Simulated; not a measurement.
KLuS₂: levels along high-symmetry lines

```
K Lu S
1.0
     1.97450    1.13998    7.29033
    -1.97450    1.13998    7.29033
     0.00000   -2.27996    7.29033
K Lu S
1 1 2
Cartesian
  0.0000 0.0000 0.0000
  0.0000 0.0000 10.9355
  0.0000 0.0000 5.1110
  0.0000 0.0000 16.7600
```

Atoms are numbered in the order listed.

The cell is a measured one (Crystallography Open Database entry 2105802); the temperature and pressure of the measurement aren't taken into account, and nothing was relaxed.

Spin–orbit coupling is left out, though it moves levels of the heavy atoms by tenths of an eV or more.

The calculation used DFT, PBE, all-electron LAPW, scalar-relativistic.

Settings: a Γ-centred 7×7×7 k mesh, Fermi–Dirac smearing of 0.01 eV, basis error target 1 meV/atom, no spin polarisation.

Points in fractions of the reciprocal vectors of this cell: Γ (0, 0, 0), T (0.5, 0.5, 0.5), H2 (0.817, 0.183, 0.5), H0 (0.5, -0.183, 0.183), L (0.5, 0, 0), S0 (0.341, -0.341, 0), S2 (0.659, 0, 0.341), F (0.5, 0, 0.5). The path joins them by straight lines in the order Γ–T–H2–H0–L–Γ–S0–S2–F; legs that retrace an earlier one aren't tabulated. Energies are in eV from the top of the valence band.

Task: Is there a gap, and where are the band edges?

Result: 2.29 eV, indirect from Γ to F (0.5, 0, 0.5).

Task: List the levels between -20 and 5.5 eV at the symmetry points.

Result: 
Γ: -12.78, -12.49 (×2), -11.77, -10.56, -3.77 (×2), -3.76, -3.73, -3.71 (×2), -3.68, -3.34, -1.70 (×2), -0.33, 0.00 (×2), 3.62, 3.74 (×2), 3.77
T: -12.89, -12.49 (×2), -11.36, -10.89, -3.78, -3.77 (×2), -3.73, -3.71 (×2), -3.68, -2.88, -1.65 (×2), -1.17, -0.11 (×2), 3.77, 3.81 (×2), 4.80
H2: -12.77, -12.73, -12.52, -10.78, -10.78, -3.77, -3.74 (×2), -3.73, -3.71 (×3), -2.84, -2.52, -2.31, -1.44, -1.38, -1.35, 3.84, 4.57, 4.96
H0: -12.77, -12.73, -12.52, -10.78, -10.78, -3.77, -3.74 (×2), -3.73, -3.71 (×3), -2.84, -2.52, -2.31, -1.44, -1.38, -1.35, 3.84, 4.57, 4.96
L: -12.90, -12.56, -12.54, -10.86, -10.80, -3.77, -3.75, -3.72 (×2), -3.71 (×2), -3.70, -3.42, -2.44, -1.55, -1.49, -1.26, -0.92, 2.73, 4.84, 5.33
S0: -12.77, -12.74, -12.52, -10.79, -10.77, -3.77, -3.74 (×2), -3.73, -3.71 (×3), -2.84, -2.51, -2.34, -1.42, -1.40, -1.36, 3.87, 4.74, 4.79
S2: -12.77, -12.74, -12.52, -10.79, -10.77, -3.77, -3.74 (×2), -3.73, -3.71 (×3), -2.84, -2.51, -2.34, -1.42, -1.40, -1.36, 3.87, 4.74, 4.79
F: -12.89, -12.56, -12.54, -11.03, -10.63, -3.76, -3.75, -3.72 (×2), -3.71 (×2), -3.70, -3.62, -2.29, -1.64, -1.56, -0.90, -0.83, 2.29, 4.94, 5.44

Cost: the run behind this (4 atoms in its input) needed 69 s on one thread of Arm Neoverse V2, with a peak memory of 0.54 GiB. Launch command: `dft run input.yaml --threads 1 --pin off --max-ram 4096MiB --backend cpu --events-out ev --progress --plain --runs-dir out`. The host was shared, and the program was a development build.
